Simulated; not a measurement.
## The Ru–S system

Theory: DFT PBE, scalar-relativistic, plane waves, PAW. All cells share a 420 eV cutoff and Γ-centred k meshes spaced at most about 0.3 Å⁻¹ (about 0.25 or finer for metals, 2π included). Cells run with spin keep no moment; the others have no spin polarisation.

Energies over the elements count from the elements' standard structures at the same level, with no fitted energy shifts.

These are static total energies at zero pressure. Kohn–Sham gaps at this level usually fall short of measured ones. The reference form of S is held partly by dispersion forces, which this level lacks.

Database cells and invented structures were relaxed alike (other known phases may be missing); the table has the lowest at each composition. The lowest database cell of S (-0.001) lies slightly below the reference, and the hull starts from that value.

```
phase  lowest structure               reached from  V (Å³/atom)  ΔE_f (eV/atom)  above hull (eV/atom)  gap on mesh (eV)
 Ru3S   Pm-3m (No. 221)  Cu3Au (L1_2) type (Pm-3m)         13.7           0.615                 0.827              0.00
 Ru2S   Fm-3m (No. 225)      fluorite type (Fm-3m)         14.1           0.107                 0.389              0.00
  RuS  P6/mmm (No. 191)         CoSn type (P6/mmm)         15.5           0.166                 0.590              0.00
Ru2S3   P-6m2 (No. 187)                random cell         16.4          -0.251                 0.257              0.00
 RuS2    Pa-3 (No. 205)   a Materials Project cell         15.0          -0.564                 0.000              0.59
 RuS3   Pm-3m (No. 221)          ReO3 type (Pm-3m)         24.8           0.610                 1.033              0.00
```

On the hull of the phases computed: RuS2.

Ru2S3 in this cell would release 257 meV/atom by parting into 10.0 % Ru + 90.0 % RuS2 (shares of atoms). Ru2S in this cell would release 0.39 eV/atom by parting into 50.0 % Ru + 50.0 % RuS2 (shares of atoms). RuS in this cell would release 0.59 eV/atom by parting into 25.0 % Ru + 75.0 % RuS2 (shares of atoms). Some candidate types were left out of the draw beforehand, so a known form may be missing.
